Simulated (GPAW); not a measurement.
# ZrO2 (Fm-3m) in GPAW: further runs

Aim: see how the results for ZrO2 move with the level of theory and the settings. Levels: AM05, LDA+U. Tasks: band structure, G0W0 quasiparticle levels, optical spectrum by the Bethe-Salpeter equation, optical spectrum.

Everything below comes from runs of GPAW 26.7.0. Logs are shortened: lines on timing, memory, paths and dates and some standing lists are left out, and cuts for length are marked. The log counts tension as positive stress, the text compression.

### 1 The crystal as given

Symmetry: Fm-3m, No. 225, cubic system. Conventional cell: a = 5.090 Å, b = 5.090 Å, c = 5.090 Å, α = 90.00°, β = 90.00°, γ = 90.00°. Zr (site symmetry m-3m) has 8 O at 2.20 Å as nearest neighbours. O (site symmetry -43m) has 4 Zr at 2.20 Å as nearest neighbours.

Measurements of this composition are mostly on another form, of space group No. 14.

### 2 Band structure, AM05

File run.py:

```python
from ase.dft.bandgap import bandgap
from ase.io import read, write
from ase.units import GPa
from gpaw import GPAW, PW, setup_paths

setup_paths.insert(0, '.')

atoms = read('POSCAR')

calc = GPAW(mode=PW(800),
            xc='AM05',
            kpts={'size': (9, 9, 9), 'gamma': True},
            occupations={'name': 'fermi-dirac', 'width': 0.05},
            nbands=24,
            convergence={'density': 1e-05, 'energy': 1e-05},
            maxiter=150,
            txt='gpaw.txt')
atoms.calc = calc
energy = atoms.get_potential_energy()
forces = atoms.get_forces()
stress = atoms.get_stress()
calc.write('gs.gpw')
write('result.traj', atoms)
print(f'Energy: {energy:.6f} eV')
print('Forces (eV/A):')
print(forces.round(4))
print('Stress (GPa):', (stress / GPa).round(3))
print('Fermi level:', round(calc.get_fermi_level(), 4), 'eV')
print(f'Gap: {bandgap(calc)[0]:.4f} eV, direct: {bandgap(calc, direct=True)[0]:.4f} eV')

path = atoms.cell.bandpath('GXWKGLUWLK,UX', npoints=80, eps=1e-4)
bs_calc = calc.fixed_density(kpts=path, symmetry='off', nbands=35,
                             convergence={'bands': 'CBM+6.0', 'eigenstates': 1e-6}, txt='bands.txt')
bs = bs_calc.band_structure()
bs.write('bs.json')
print(f'Gap on the path: {bandgap(bs_calc)[0]:.4f} eV')
```

File POSCAR:

```
ZrO2
1.0
    0.0000000000      2.5450727058      2.5450727058
    2.5450727058      0.0000000000      2.5450727058
    2.5450727058      2.5450727058      0.0000000000
Zr O
1 2
Direct
    0.0000000000      0.0000000000      0.0000000000
    0.7500000000      0.7500000000      0.7500000000
    0.2500000000      0.2500000000      0.2500000000
```

Potentials or basis: PAW data sets generated in the run's folder for this functional, pw.

Started as:

```bash
gpaw-setup -f AM05 O Zr
OMP_NUM_THREADS=1 python run.py
```

gpaw.txt:

```text
__  _  _
 | _ |_)|_||  |
 |__||  | ||/\| - 26.7.0

Input parameters:
  mode=PW(ecut=800.0),
  convergence={'density': 1e-05, 'energy': 1e-05},
  kpts=MonkhorstPack(size=(9, 9, 9), gamma=True),
  maxiter=150,
  nbands=24,
  occupations=Occupations(name='fermi-dirac', width=0.05),
  xc=XC(name='AM05')

Diagonalizing LCAO Hamiltonian
Converting LCAO to pw mode

                   O

           O

       Zr

Atoms  # Å, Bohr magnetons
|   | symbol |        x |        y |        z |    initial magnetic moments |
|---|--------|----------|----------|----------|-----------------------------|
| 0 |     Zr | 0.000000 | 0.000000 | 0.000000 | ( 0.0000,  0.0000,  0.0000) |
| 1 |      O | 3.817609 | 3.817609 | 3.817609 | ( 0.0000,  0.0000,  0.0000) |
| 2 |      O | 1.272536 | 1.272536 | 1.272536 | ( 0.0000,  0.0000,  0.0000) |

Unit cell  # Å
| periodic |        x |        y |        z |  lengths |    angles |
|----------|----------|----------|----------|----------|-----------|
|      yes | 0.000000 | 2.545073 | 2.545073 | 3.599276 | 60.000000 |
|      yes | 2.545073 | 0.000000 | 2.545073 | 3.599276 | 60.000000 |
|      yes | 2.545073 | 2.545073 | 0.000000 | 3.599276 | 60.000000 |

Number of symmetries: 48
Symmetry operations  # r_c * U_cc + t_c -> r_c
|    | kind |            matrix            |
|----|------|------------------------------|
|  0 |  σ   |  1, 0, 0,  1, 0,-1,  1,-1, 0 |
|  1 |  C2  |  1, 0, 0,  1,-1, 0,  1, 0,-1 |
|  2 |  E   |  1, 0, 0,  0, 1, 0,  0, 0, 1 |
|  3 |  σ   |  1, 0, 0,  0, 0, 1,  0, 1, 0 |
|  4 |  C4  |  1, 0,-1,  1, 0, 0,  1,-1, 0 |
|  5 |  S6  |  1, 0,-1,  1,-1, 0,  1, 0, 0 |
|  6 |  σ   |  1, 0,-1,  0, 1,-1,  0, 0,-1 |
|  7 |  C3  |  1, 0,-1,  0, 0,-1,  0, 1,-1 |
|  8 |  S6  |  1,-1, 0,  1, 0, 0,  1, 0,-1 |
|  9 |  C4  |  1,-1, 0,  1, 0,-1,  1, 0, 0 |
| 10 |  C3  |  1,-1, 0,  0,-1, 1,  0,-1, 0 |
| 11 |  σ   |  1,-1, 0,  0,-1, 0,  0,-1, 1 |
| 12 |  σ   |  0, 1, 0,  1, 0, 0,  0, 0, 1 |
| 13 |  C4  |  0, 1, 0,  0, 1,-1, -1, 1, 0 |
| 14 |  C3  |  0, 1, 0,  0, 0, 1,  1, 0, 0 |
| 15 |  S6  |  0, 1, 0, -1, 1, 0,  0, 1,-1 |
| 16 |  C2  |  0, 1,-1,  1, 0,-1,  0, 0,-1 |
| 17 |  σ   |  0, 1,-1,  0, 1, 0, -1, 1, 0 |
| 18 |  S4  |  0, 1,-1,  0, 0,-1,  1, 0,-1 |
| 19 |  C4  |  0, 1,-1, -1, 1, 0,  0, 1, 0 |
| 20 |  C3  |  0, 0, 1,  1, 0, 0,  0, 1, 0 |
| 21 |  σ   |  0, 0, 1,  0, 1, 0,  1, 0, 0 |
| 22 |  S6  |  0, 0, 1,  0,-1, 1, -1, 0, 1 |
| 23 |  C4  |  0, 0, 1, -1, 0, 1,  0,-1, 1 |
| 24 |  S4  |  0, 0,-1,  1, 0,-1,  0, 1,-1 |
| 25 |  C3  |  0, 0,-1,  0, 1,-1,  1, 0,-1 |
| 26 |  C2  |  0, 0,-1,  0,-1, 0, -1, 0, 0 |
| 27 |  S6  |  0, 0,-1, -1, 0, 0,  0,-1, 0 |
| 28 |  S4  |  0,-1, 1,  1,-1, 0,  0,-1, 0 |
| 29 |  C4  |  0,-1, 1,  0, 0, 1, -1, 0, 1 |
| 30 |  C2  |  0,-1, 1,  0,-1, 0,  1,-1, 0 |
| 31 |  σ   |  0,-1, 1, -1, 0, 1,  0, 0, 1 |
| 32 |  C3  |  0,-1, 0,  1,-1, 0,  0,-1, 1 |
| 33 |  S6  |  0,-1, 0,  0, 0,-1, -1, 0, 0 |
| 34 |  S4  |  0,-1, 0,  0,-1, 1,  1,-1, 0 |
| 35 |  C2  |  0,-1, 0, -1, 0, 0,  0, 0,-1 |
| 36 |  C2  | -1, 1, 0,  0, 1, 0,  0, 1,-1 |
| 37 |  S6  | -1, 1, 0,  0, 1,-1,  0, 1, 0 |
| 38 |  S4  | -1, 1, 0, -1, 0, 1, -1, 0, 0 |
| 39 |  C3  | -1, 1, 0, -1, 0, 0, -1, 0, 1 |
| 40 |  S6  | -1, 0, 1,  0, 0, 1,  0,-1, 1 |
| 41 |  C2  | -1, 0, 1,  0,-1, 1,  0, 0, 1 |
| 42 |  C3  | -1, 0, 1, -1, 1, 0, -1, 0, 0 |
| 43 |  S4  | -1, 0, 1, -1, 0, 0, -1, 1, 0 |
| 44 |  C2  | -1, 0, 0,  0, 0,-1,  0,-1, 0 |
| 45 |  i   | -1, 0, 0,  0,-1, 0,  0, 0,-1 |
| 46 |  σ   | -1, 0, 0, -1, 1, 0, -1, 0, 1 |
| 47 |  C2  | -1, 0, 0, -1, 0, 1, -1, 1, 0 |

BZ-sampling:
  Number of BZ points: 729
  Number of IBZ points: 35

  Monkhorst-Pack size: [9, 9, 9]
  Monkhorst-Pack shift: [0, 0, 0]

K-points  # in reciprocal-cell coordinates
|     |                                coordinates |     weight |
|-----|--------------------------------------------|------------|
|   0 | (  0.00000000,   0.00000000,   0.00000000) | 0.00137174 |
|   1 | (  0.11111111,   0.11111111,   0.00000000) | 0.00823045 |
|   2 | (  0.11111111,   0.11111111,   0.11111111) | 0.01097394 |
|   3 | (  0.22222222,   0.11111111,   0.11111111) | 0.01646091 |
|   4 | (  0.22222222,   0.22222222,   0.00000000) | 0.00823045 |
|   5 | (  0.22222222,   0.22222222,   0.11111111) | 0.03292181 |
|   6 | (  0.22222222,   0.22222222,   0.22222222) | 0.01097394 |
|   7 | (  0.33333333,   0.22222222,   0.11111111) | 0.03292181 |
|   8 | (  0.33333333,   0.22222222,   0.22222222) | 0.03292181 |
|   9 | (  0.33333333,   0.33333333,  -0.33333333) | 0.01646091 |
| ... |                                            |            |
|  34 | (  0.44444444,   0.44444444,   0.44444444) | 0.01097394 |

Plane wave coefficients: 1719
Cutoff: 800.0 eV

Spin-components: 1 (collinear spins)
Bands:           24
Projectors:      16
Spin-degeneracy: 2
Datatype:        complex128

Parallelization:
  kpt:    1
  domain: 1
  band:   1

Density:
  Valence electrons: 24.0
  Components: 1
  Grid points: [24 24 24]
  Charge: 0.0  # |e|

Potential:
  Grid points: [24 24 24]

species:
  Zr:
    name:    Zirconium
    Z:       40.0
    valence: 12
    core:    28
    charge:  0.0  # [|e|]
    compensation charges:
      type: gauss
      rc: 0.40  # [Å]
      lmax: 2
    cutoffs:
      filter: 2.39  # [Å]
      core: 1.59  # [Å]
    projectors
    | kind |    occ | energy [eV] | rcut [Å] |
    |------|--------|-------------|----------|
    |   4s |  2.000 |     -54.383 |    1.323 |
    |   5s |  2.000 |      -4.394 |    1.323 |
    |   4p |  6.000 |     -32.414 |    1.334 |
    |   5p |  0.000 |      -1.408 |    1.334 |
    |   4d |  2.000 |      -3.578 |    1.244 |
    |    d |        |      23.634 |    1.244 |

    Using partial waves for Zr as LCAO basis

  O:
    name:    Oxygen
    Z:       8.0
    valence: 6
    core:    2
    charge:  0.0  # [|e|]
    compensation charges:
      type: gauss
      rc: 0.21  # [Å]
      lmax: 2
    cutoffs:
      filter: 1.17  # [Å]
      core: 0.83  # [Å]
    projectors
    | kind |    occ | energy [eV] | rcut [Å] |
    |------|--------|-------------|----------|
    |   2s |  2.000 |     -23.729 |    0.688 |
    |   2p |  4.000 |      -8.955 |    0.598 |
    |    s |        |       3.482 |    0.688 |
    |    p |        |      18.256 |    0.598 |
    |    d |        |       0.000 |    0.619 |

    Using partial waves for O as LCAO basis

Reference energy: -101851.577581  # eV

eigensolver:
  PPCG
  Converge bands: occupied
  niter=2

density mixing:
  MSR1-Mixer
  Pratt-step length: 0.05
  Maximum mixing coefficient: 0.75
  Old densities: 10
  SVD Regularization: 0.005
  Good broyden scale: 1.0
  Trust region scale: 1.0
  Backstep threshold: 4.0
  History deletion threshold: 6.0
  Fourier metric: weight=20.0, sigma=0.015

occupation numbers:
  Fermi-Dirac:
    width: 0.0500  # eV

poisson solver:
  ecut: 6400.0  # eV

xc functional:
  name: AM05 with 2 nearest neighbor stencil

convergence criteria:
- Maximum integral of absolute [dens]ity change: 1e-05 electrons / valence electron
- Maximum [total energy] change in last 3 cyles: 1e-05 eV / valence electron
- Maximum integral of absolute [eigenst]ate change: 4e-08 eV^2 / valence electron
maximum number of iterations: 150

SCF iterations
|iter     | |      energy | eigst |  dens |
|---------|-|-------------|-------|-------|
|iter:   1| |  -32.504865 | +0.11 |       |
|iter:   2| |  -31.405631 | -1.67 | -0.82 |
|iter:   3| |  -28.651833 | -0.86 | -0.87 |
|iter:   4| |  -28.638139 | -2.62 | -1.47 |
|iter:   5| |  -28.644658 | -2.99 | -1.71 |
|iter:   6| |  -28.644084 | -4.27 | -2.73 |
|iter:   7| |  -28.644120 | -5.81 | -3.32 |
|iter:   8| |  -28.644129c| -6.42 | -3.70 |
|iter:   9| |  -28.644129c| -7.95c| -4.56 |
|iter:  10| |  -28.644129c| -7.81c| -5.15c|

Converged in 10 steps
Energy contributions relative to reference atoms: (reference = -101851.577581)

Energy contributions:
  Kinetic:          21.467019
  Coulomb:         -26.009784
  Zero:              0.630158
  External:          0.000000
  Xc:              -24.731522
  Entropy:          -0.000000
  Spinorbit:         0.000000
  ----------------------------
  Free energy:     -28.644129
  Extrapolated:    -28.644129

dipole moment: (-18.637358, -18.637358, -18.637358)  # |e|*Ang

Fermi level: 9.010
Eigenvalues  # (at kpt = [0.000, 0.000, 0.000])
| band index |      eig [eV] | occ [0-2] |
|------------|---------------|-----------|
|          0 |       -39.911 |     2.000 |
|        ... |               |           |
|          4 |       -10.001 |     2.000 |
|          5 |        -7.377 |     2.000 |
|          6 |         2.795 |     2.000 |
|          7 |         2.795 |     2.000 |
|          8 |         2.795 |     2.000 |
|          9 |         7.524 |     2.000 |
[... 8 lines left out ...]
|         18 |        22.318 |     0.000 |
|         19 |        22.318 |     0.000 |
|        ... |               |           |
|         23 |        31.690 |     0.000 |

Gap: 3.333 eV
Transition (v -> c):
  (s=0, k=29, n=11, [0.44, 0.44, -0.11]) -> (s=0, k=0, n=12, [0.00, 0.00, 0.00])
Direct/indirect transitions are different
Direct gap: 3.820 eV
Transition at: (s=0, k=0, n=11, [0.00, 0.00, 0.00])

Forces  # eV/Ang
|       x |        y |       z |
|---------|----------|---------|
| 0.00000 | -0.00000 | 0.00000 |  # Zr   0
| 0.00000 | -0.00000 | 0.00000 |  # O    1
| 0.00000 | -0.00000 | 0.00000 |  # O    2

Stress tensor  # eV/Ang^3
|         x |         y |         z |
|-----------|-----------|-----------|
|  0.033804 | -0.000000 | -0.000000 |
| -0.000000 |  0.033804 |  0.000000 |
| -0.000000 |  0.000000 |  0.033804 |

# Writing to gs.gpw (mode='')
```

Wall time 59 s (1 thread of Intel Xeon Platinum 8375C at 2.90GHz (Ice Lake), shared host); peak memory 0.32 GiB.

What came out:

* Free energy: -28.6441 eV
* Pressure: -5.4 GPa
* Band gap on the k mesh: 3.33 eV, indirect (least direct gap 3.82 eV)
* Band gap along the path: 3.28 eV, indirect (least direct gap 3.74 eV)

Levels at the corners of the path, in eV from the valence-band top:
| point | band 9 | band 10 | band 11 | band 12 | band 13 | band 14 | band 15 | band 16 |
| --- | --- | --- | --- | --- | --- | --- | --- | --- |
| Γ | -5.27 | -0.54 | -0.54 | -0.54 | 3.28 | 3.28 | 6.56 | 9.36 |
| X | -3.18 | -1.52 | -1.52 | 0.00 | 3.74 | 4.69 | 5.81 | 7.25 |
| W | -2.40 | -2.40 | -1.39 | -0.20 | 4.40 | 4.53 | 6.27 | 6.27 |
| K | -3.11 | -2.23 | -1.22 | -0.34 | 3.98 | 4.70 | 6.14 | 6.68 |
| Γ | -5.27 | -0.54 | -0.54 | -0.54 | 3.28 | 3.28 | 6.56 | 9.36 |
| L | -2.55 | -2.50 | -1.66 | -1.66 | 3.94 | 3.94 | 6.07 | 8.45 |
| U | -3.11 | -2.23 | -1.22 | -0.34 | 3.98 | 4.70 | 6.14 | 6.68 |
| W | -2.40 | -2.40 | -1.39 | -0.20 | 4.40 | 4.53 | 6.27 | 6.27 |
| L | -2.55 | -2.50 | -1.66 | -1.66 | 3.94 | 3.94 | 6.07 | 8.45 |
| K | -3.11 | -2.23 | -1.22 | -0.34 | 3.98 | 4.70 | 6.14 | 6.68 |
| U | -3.11 | -2.23 | -1.22 | -0.34 | 3.98 | 4.70 | 6.14 | 6.68 |
| X | -3.18 | -1.52 | -1.52 | 0.00 | 3.74 | 4.69 | 5.81 | 7.25 |

[end of part 1 of 3]
